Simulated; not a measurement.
Runs of the program on In2Au. The structure is cubic, space group Fm-3m (No. 225). Conventional cell: a = 6.502 Å, b = 6.502 Å, c = 6.502 Å, α = 90.00°, β = 90.00°, γ = 90.00°. Around Au (site symmetry m-3m) lie 8 In at 2.82 Å. In (site symmetry -43m) has 4 Au at 2.82 Å as nearest neighbours.

```csv
task,level,spin,cell,k mesh,cutoff (eV),points for each segment of the path,mesh quality,gap on the mesh (eV),pressure (GPa),relaxed volume (Å³/atom)
band structure,PBEsol,"SOC, no magnetisation",as given,5 × 5 × 5,420,14,not flagged,none,(d),-
band structure,PBEsol,off,as given,4 × 4 × 4,420,14,coarse,none,1.2,-
relaxation of cell and atoms,RPBE,off,relaxed,7 × 7 × 7,420,-,not flagged,-,0.0,26.17
band structure,r2SCAN,off,as given,4 × 4 × 4,500,14,coarse,none,2.7,-
band structure,LDA,"SOC, no magnetisation",as given,5 × 5 × 5,420,14,not flagged,none,-1.5,-
band structure,LDA,off,as given,4 × 4 × 4,420,14,coarse,none,-1.2,-
band structure,RPBE,off,as given,7 × 7 × 7,420,14,not flagged,none,(c),-
relaxation of cell and atoms,PBEsol,off,relaxed,7 × 7 × 7,420,-,not flagged,-,0.0,23.46
relaxation of cell and atoms,LDA,off,relaxed,7 × 7 × 7,420,-,not flagged,-,0.0,22.64
band structure,HSE03,off,as given,4 × 4 × 4,420,4,coarse,none,(a),-
band structure,PBEsol,off,as given,7 × 7 × 7,420,14,not flagged,none,(b),-
band structure,HSEsol,off,as given,4 × 4 × 4,420,4,coarse,none,0.1,-
```

Alike in all rows: potentials or basis built-in PAW; smearing fermi-dirac 0.05 eV.

Task: Fill in the values left out.

Result: (a) 3.5; (b) 1.5; (c) 8.3; (d) 0.6.

Caveats: some runs use coarse meshes; the PAW data sets come from PBE, with cores solved anew for the run's functional, which leaves a small shift of forces and pressure; spin-orbit coupling is left out, which moves the levels of the heavy elements (some runs); the plane-wave basis is chosen anew once the cell has moved, so the energies of steps on either side of that aren't comparable (some runs); the thresholds are loose for stress (some runs); the volume moved by +14 % from the deposited cell, more than functionals usually miss (some runs).

A k mesh can miss the band edges, and rows without SOC leave out spin-orbit coupling on Au, In.

A gap of «none» marks a metal or a gap under the smearing width.

Runs at the PBE level aren't shown here.

Timing: 12 timed runs behind this (inputs of 3 atoms) needed 2.2 s to 1.7 min of wall time each (median 5.4 s), on 2 threads of Arm Neoverse V2 or Intel Xeon 6975P-C (Granite Rapids). Of these: LDA cell relaxation, 2.2 s; RPBE band structure, 2.7 s; PBEsol band structure (2 runs), 2.3 to 4.2 s each; r2SCAN band structure, 8.2 s; PBEsol band structure with spin-orbit coupling, 31 s; HSEsol band structure, 1.7 min. Launch command: `dft run input.yaml --threads 2 --pin off --max-ram 5632MiB --backend cpu --events-out ev --progress --plain --runs-dir out`. The times give a sense of scale, and aren't a controlled comparison. The hosts were shared, and the program was a development build.
